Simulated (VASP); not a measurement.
# FeBiO3 (R3c) in VASP: electric field gradients with PBEsol+U

Aim: the electric field gradients of FeBiO3 with PBEsol+U.

All numbers are computed with VASP 6.6.1; they aren't measurements. Logs are shortened: lines on timing, memory, paths and dates and some standing lists are left out, and cuts for length are marked.

### Step 1. The crystal as given

It takes space group R3c (No. 161, trigonal). The conventional cell has a = 5.588 Å, b = 5.588 Å, c = 13.867 Å, α = 90.00°, β = 90.00°, γ = 120.00°. Fe (site symmetry 3) has 6 O at 1.94 to 2.12 Å as nearest neighbours. Bi (site symmetry 3) has 6 O at 2.31 to 2.52 Å as nearest neighbours. O (site symmetry 1) is surrounded by 2 Fe at 1.94 to 2.12 Å.

### Step 2. Electric field gradients, PBEsol+U, collinear spin, ferromagnetic start

Contents of INCAR:

```
PREC = Accurate
ENCUT = 600
EDIFF = 1E-7
ISMEAR = -1
SIGMA = 0.02
LREAL = F
LASPH = T
NELM = 120
ALGO = Normal
ISIF = 2
LWAVE = F
LCHARG = F
ISPIN = 2
MAGMOM = 5 5 0 0 0 0 0 0 0 0
LORBIT = 11
LMAXMIX = 4
LDAU = T
LDAUTYPE = 2
LDAUL = 2 -1 -1
LDAUU = 4 0 0
LDAUJ = 0 0 0
LDAUPRINT = 1
GGA = PS
LEFG = T
```

Contents of KPOINTS:

```
Automatic mesh
0
Gamma
  5 5 5
```

Contents of POSCAR:

```
FeBiO3
1.0
    2.7938000000      1.6130011821      4.6223333333
   -2.7938000000      1.6130011821      4.6223333333
    0.0000000000     -3.2260023641      4.6223333333
Fe Bi O
2 2 6
Direct
    0.2212000000      0.2212000000      0.2212000000
    0.7212000000      0.7212000000      0.7212000000
    0.0000000000      0.0000000000      0.0000000000
    0.5000000000      0.5000000000      0.5000000000
    0.3973000000      0.5233000000      0.9423000000
    0.9423000000      0.3973000000      0.5233000000
    0.5233000000      0.9423000000      0.3973000000
    0.4423000000      0.0233000000      0.8973000000
    0.0233000000      0.8973000000      0.4423000000
    0.8973000000      0.4423000000      0.0233000000
```

Potentials or basis: VASP PAW PBE potentials, release 64 (Fe_sv, Bi_d, O).

Launch:

```bash
> cat potpaw_PBE.64/Fe_sv/POTCAR potpaw_PBE.64/Bi_d/POTCAR potpaw_PBE.64/O/POTCAR > POTCAR
> mpirun -np 1 vasp_std > vasp.out
```

OUTCAR:

```text
PREC = Accurate
   ENCUT = 600
   EDIFF = 1E-7
   ISMEAR = -1
   LREAL = F
   LASPH = T
   NELM = 120
   ISIF = 2
   ISPIN = 2
   LORBIT = 11
   GGA = PS

 ion  position               nearest neighbor table
   1  0.221  0.221  0.221-   6 1.94   7 1.94   5 1.94   8 2.12  10 2.12   9 2.12   3 3.07
   2  0.721  0.721  0.721-  10 1.94   8 1.94   9 1.94   7 2.12   6 2.12   5 2.12   4 3.07
   3  0.000  0.000  0.000-   9 2.31  10 2.31   8 2.31   5 2.52   6 2.52   7 2.52   1 3.07
   4  0.500  0.500  0.500-   5 2.31   6 2.31   7 2.31   9 2.52  10 2.52   8 2.52   2 3.07
   5  0.397  0.523  0.942-   1 1.94   2 2.12   4 2.31   3 2.52
   6  0.942  0.397  0.523-   1 1.94   2 2.12   4 2.31   3 2.52
   7  0.523  0.942  0.397-   1 1.94   2 2.12   4 2.31   3 2.52
   8  0.442  0.023  0.897-   2 1.94   1 2.12   3 2.31   4 2.52
   9  0.023  0.897  0.442-   2 1.94   1 2.12   3 2.31   4 2.52
  10  0.897  0.442  0.023-   2 1.94   1 2.12   3 2.31   4 2.52

  LATTYP: Found a trigonal (rhomboedric) cell.
 ALAT       =     5.6367594146
 COS(alpha) =     0.5086831894

  Lattice vectors:

 A1 = (   2.7938000000,   1.6130011821,   4.6223333333)
 A2 = (  -2.7938000000,   1.6130011821,   4.6223333333)
 A3 = (   0.0000000000,  -3.2260023641,   4.6223333333)

Analysis of symmetry for initial positions (statically):
=====================================================================
 Subroutine PRICEL returns:
 Original cell was already a primitive cell.

 Routine SETGRP: Setting up the symmetry group for a
 trigonal (rhombohedral) supercell.

 Subroutine GETGRP returns: Found  6 space group operations
 (whereof  3 operations were pure point group operations)
 out of a pool of 12 trial point group operations.

The static configuration has the point symmetry C_3 .
 The point group associated with its full space group is C_3v.

Analysis of symmetry for dynamics (positions and initial velocities):
=====================================================================
 Subroutine PRICEL returns:
 Original cell was already a primitive cell.

 Routine SETGRP: Setting up the symmetry group for a
 trigonal (rhombohedral) supercell.

 Subroutine GETGRP returns: Found  6 space group operations
 (whereof  3 operations were pure point group operations)
 out of a pool of 12 trial point group operations.

The dynamic configuration has the point symmetry C_3 .
 The point group associated with its full space group is C_3v.

Analysis of structural, dynamic, and magnetic symmetry:
=====================================================================
 Subroutine PRICEL returns:
 Original cell was already a primitive cell.

 Routine SETGRP: Setting up the symmetry group for a
 trigonal (rhombohedral) supercell.

 Subroutine GETGRP returns: Found  6 space group operations
 (whereof  3 operations were pure point group operations)
 out of a pool of 12 trial point group operations.

The overall configuration has the point symmetry C_3 .
 The point group associated with its full space group is C_3v.

 Subroutine INISYM returns: Found  6 space group operations
 (whereof  3 operations are pure point group operations),
 and found     1 'primitive' translations

----------------------------------------------------------------------------------------

                                     Primitive cell

  volume of cell :     124.9806

  direct lattice vectors                    reciprocal lattice vectors
     2.793800000  1.613001182  4.622333333     0.178967714  0.103327058  0.072113651
    -2.793800000  1.613001182  4.622333333    -0.178967714  0.103327058  0.072113651
     0.000000000 -3.226002364  4.622333333     0.000000000 -0.206654116  0.072113651

  length of vectors
     5.636759415  5.636759415  5.636759415     0.218875084  0.218875084  0.218875084

  position of ions in fractional coordinates (direct lattice)
     0.221200000  0.221200000  0.221200000
     0.721200000  0.721200000  0.721200000
     0.000000000  0.000000000  0.000000000
     0.500000000  0.500000000  0.500000000
     0.397300000  0.523300000  0.942300000
     0.942300000  0.397300000  0.523300000
     0.523300000  0.942300000  0.397300000
     0.442300000  0.023300000  0.897300000
     0.023300000  0.897300000  0.442300000
     0.897300000  0.442300000  0.023300000

  ion indices of the primitive-cell ions
   primitive index   ion index
                 1           1
                 2           2
                 3           3
                 4           4
                 5           5
[... 177 lines left out ...]
  o =  0.9209  v =  0.7694 -0.2208 -0.0000  0.5597  0.2144  0.0000  0.0000  0.0000  0.0000  0.0000      0.0000  0.0000  0.0000  0.0000  0.0000  0.0000  0.0000  0.0000  0.0000  0.0000
  o =  0.9505  v = -0.5565 -0.2035 -0.0000  0.7724 -0.2287  0.0000  0.0000  0.0000  0.0000  0.0000      0.0000  0.0000  0.0000  0.0000  0.0000  0.0000  0.0000  0.0000  0.0000  0.0000
  o =  0.9505  v =  0.2287  0.7724  0.0000  0.2035 -0.5565  0.0000  0.0000  0.0000  0.0000  0.0000      0.0000  0.0000  0.0000  0.0000  0.0000  0.0000  0.0000  0.0000  0.0000  0.0000

 number of electron      97.9999983 magnetization       9.9999994

 Free energy of the ion-electron system (eV)
  ---------------------------------------------------
  ext. energy  EPLUGINS =         0.00000000
  ---------------------------------------------------
  free energy    TOTEN  =       -66.09082792 eV

  energy without entropy =      -66.09082792  energy(sigma->0) =      -66.09082792

 E-fermi :   7.8883     XC(G=0): -11.7076

 val. band max:        7.3473517555   @ k =   0.0000   0.0000   0.0000
 cond. band min:       8.4546485671   @ k =   0.0000   0.0000   0.0000
 fundamental gap:      1.1072968117
 Fermi energy:         7.8883049755

 spin component 1

 k-point     1 :       0.0000    0.0000    0.0000
  band No.  band energies     occupation
      1     -83.9222      1.00000
      2     -83.9221      1.00000
      3     -50.0611      1.00000
      4     -50.0596      1.00000
      5     -49.9942      1.00000
      6     -49.9942      1.00000
[... 1205 lines left out ...]
     60      12.2785      0.00000
     61      16.3537      0.00000
 Fermi energy:         7.8883049755

 spin component 2

 k-point     1 :       0.0000    0.0000    0.0000
  band No.  band energies     occupation
      1     -78.9192      1.00000
      2     -78.9191      1.00000
      3     -45.1661      1.00000
      4     -45.1639      1.00000
      5     -45.1114      1.00000
      6     -45.1114      1.00000
[... 1205 lines left out ...]
     60      12.4480      0.00000
     61      17.4639      0.00000
 [bands above 61 left out]

------------------------ aborting loop because EDIFF is reached ----------------------------------------

  FORCE on cell =-STRESS in cart. coord.  units (eV):
  Direction    XX          YY          ZZ          XY          YZ          ZX
  --------------------------------------------------------------------------------------
  -------------------------------------------------------------------------------------
  Total       -1.3764957     -1.3764957     -0.0931115      0.0000000     -0.0000000      0.0000000
  in kB      -17.6458636    -17.6458636     -1.1936352      0.0000000     -0.0000000      0.0000000
  external PRESSURE =     -12.1617875 kB  Pullay stress =       0.0000000 kB

 VOLUME and BASIS-vectors are now :
 -----------------------------------------------------------------------------
  energy-cutoff  :      600.00
  volume of cell :      124.98
      direct lattice vectors                 reciprocal lattice vectors
     2.793800000  1.613001182  4.622333333     0.178967714  0.103327058  0.072113651
    -2.793800000  1.613001182  4.622333333    -0.178967714  0.103327058  0.072113651
     0.000000000 -3.226002364  4.622333333     0.000000000 -0.206654116  0.072113651

 POSITION                                       TOTAL-FORCE (eV/Angst)
 -----------------------------------------------------------------------------------
      0.00000      0.00000      3.06738        -0.000000      0.000000      0.037545
      0.00000      0.00000     10.00088        -0.000000      0.000000      0.037545
      0.00000      0.00000      0.00000        -0.000000      0.000000      0.085786
      0.00000      0.00000      6.93350        -0.000000      0.000000      0.085786
     -0.35202     -1.55493      8.61094        -0.221574      0.453099     -0.041110
      1.52262      0.47261      8.61094        -0.281608     -0.418438     -0.041110
     -1.17060      1.08232      8.61094         0.503182     -0.034661     -0.041110
      1.17060     -2.14368      6.29978        -0.503182     -0.034661     -0.041110
     -2.44178      0.05807      6.29978         0.221574      0.453099     -0.041110
      1.27118      2.08561      6.29978         0.281608     -0.418438     -0.041110
 -----------------------------------------------------------------------------------
    total drift:                               -0.000000     -0.000001      0.000818

  FREE ENERGIE OF THE ION-ELECTRON SYSTEM (eV)
  ---------------------------------------------------
  free  energy   TOTEN  =       -66.0908279152 eV

  energy  without entropy=      -66.0908279152  energy(sigma->0) =      -66.09082792

 Electric field gradients (V/A^2)
---------------------------------------------------------------------
 ion       V_xx      V_yy      V_zz      V_xy      V_xz      V_yz
---------------------------------------------------------------------
   1     -12.217   -12.217    24.433     0.000     0.000    -0.000
   2     -12.217   -12.217    24.433    -0.000    -0.000    -0.000
   3     107.110   107.110  -214.221    -0.000    -0.000    -0.000
   4     107.110   107.110  -214.221     0.000     0.000    -0.000
   5     -17.884    12.921     4.963     5.263   -13.844   -11.684
   6       9.777   -14.741     4.963    10.708    17.040    -6.147
   7       0.662    -5.625     4.963   -15.970    -3.197    17.831
   8       0.662    -5.625     4.963    15.970     3.197    17.831
   9     -17.884    12.921     4.963    -5.263    13.844   -11.684
  10       9.777   -14.741     4.963   -10.708   -17.040    -6.147
---------------------------------------------------------------------

 Electric field gradients after diagonalization (V/A^2)
 (convention: |V_zz| > |V_xx| > |V_yy|)
----------------------------------------------------------------------
 ion       V_xx      V_yy      V_zz     asymmetry (V_yy - V_xx)/ V_zz
----------------------------------------------------------------------
   1     -12.217   -12.217    24.433       0.000
   2     -12.217   -12.217    24.433       0.000
   3     107.110   107.110  -214.221       0.000
   4     107.110   107.110  -214.221       0.000
   5     -24.410    -0.627    25.038       0.950
   6     -24.410    -0.627    25.038       0.950
   7     -24.410    -0.627    25.038       0.950
   8     -24.410    -0.627    25.038       0.950
   9     -24.410    -0.627    25.038       0.950
  10     -24.410    -0.627    25.038       0.950
----------------------------------------------------------------------

           NMR quadrupolar parameters

 Cq : quadrupolar parameter    Cq=e*Q*V_zz/h
 eta: asymmetry parameters     (V_yy - V_xx)/ V_zz
 Q  : nuclear electric quadrupole moment in mb (millibarn)
----------------------------------------------------------------------
 ion       Cq(MHz)       eta       Q (mb)
----------------------------------------------------------------------
   1       0.059       0.000       1.000
   2       0.059       0.000       1.000
   3      -0.518       0.000       1.000
   4      -0.518       0.000       1.000
   5       0.061       0.950       1.000
   6       0.061       0.950       1.000
   7       0.061       0.950       1.000
   8       0.061       0.950       1.000
   9       0.061       0.950       1.000
  10       0.061       0.950       1.000
----------------------------------------------------------------------

 total charge

# of ion       s       p       d       tot
------------------------------------------
    1        2.147   6.043   5.211  13.401
    2        2.147   6.043   5.211  13.401
    3        1.639   0.852  10.018  12.509
    4        1.639   0.852  10.018  12.509
    5        1.562   3.421   0.000   4.983
    6        1.562   3.421   0.000   4.983
    7        1.562   3.421   0.000   4.983
    8        1.562   3.421   0.000   4.983
    9        1.562   3.421   0.000   4.983
   10        1.562   3.421   0.000   4.983
--------------------------------------------------
tot         16.942  34.315  30.458  81.716

 magnetization (x)

# of ion       s       p       d       tot
------------------------------------------
    1        0.017   0.018   4.084   4.120
    2        0.017   0.018   4.084   4.120
    3        0.003   0.015   0.001   0.019
    4        0.003   0.015   0.001   0.019
    5        0.013   0.177   0.000   0.191
    6        0.013   0.177   0.000   0.191
    7        0.013   0.177   0.000   0.191
    8        0.013   0.177   0.000   0.191
    9        0.013   0.177   0.000   0.191
   10        0.013   0.177   0.000   0.191
--------------------------------------------------
tot          0.120   1.132   8.170   9.422
```

Run time: 8.7 min. Hardware: 1 thread of Intel Xeon Platinum 8259CL at 2.50GHz (Skylake/Cascade Lake), shared host; peak memory 0.57 GiB.

Results:

```yaml
Free_energy: -66.0908 eV
Pressure: -1.2 GPa
Largest_force: 0.506 eV/Å
Band_gap_on_the_k_mesh: 1.11 eV, direct
Net_moment: 10.00 μB per cell
Site_moments: Fe +4.12; Bi +0.02; O +0.19 μB
Valence_electrons_inside_the_program's_atomic_spheres: Fe 13.40; Bi 12.51; O 4.98
```

Forces in eV/Å, atoms in the order of the input:
```
Fe   0.000  0.000  0.038
Fe   0.000  0.000  0.038
Bi   0.000  0.000  0.086
Bi   0.000  0.000  0.086
O   -0.222  0.453 -0.041
O   -0.282 -0.418 -0.041
O    0.503 -0.035 -0.041
O   -0.503 -0.035 -0.041
O    0.222  0.453 -0.041
O    0.282 -0.418 -0.041
```

Electric field gradients, principal values (V/Å²):
```tsv
atom	Vxx	Vyy	Vzz
1 Fe	-12.217	-12.217	24.433
2 Fe	-12.217	-12.217	24.433
3 Bi	107.110	107.110	-214.221
4 Bi	107.110	107.110	-214.221
5 O	-0.627	-24.410	25.038
6 O	-0.627	-24.410	25.038
7 O	-0.627	-24.410	25.038
8 O	-0.627	-24.410	25.038
9 O	-0.627	-24.410	25.038
10 O	-0.627	-24.410	25.038
```

Eigenvalues of the final occupation matrices:
```csv
site,spin,trace,eigenvalues
site 1 d,1,4.66,0.92 0.92 0.92 0.95 0.95
site 1 d,2,0.57,0.07 0.07 0.07 0.18 0.18
site 2 d,1,4.66,0.92 0.92 0.92 0.95 0.95
site 2 d,2,0.57,0.07 0.07 0.07 0.18 0.18
```

Caveat: the PAW data sets were made with another functional, which shifts forces and pressure a little; spin-orbit coupling is left out, which as a rule narrows the gap of such compounds by several tenths of an eV; an odd mesh through Γ misses points on the zone boundary, where band edges often lie; only a ferromagnetic start was run, and an antiferromagnetic order may lie lower in energy.
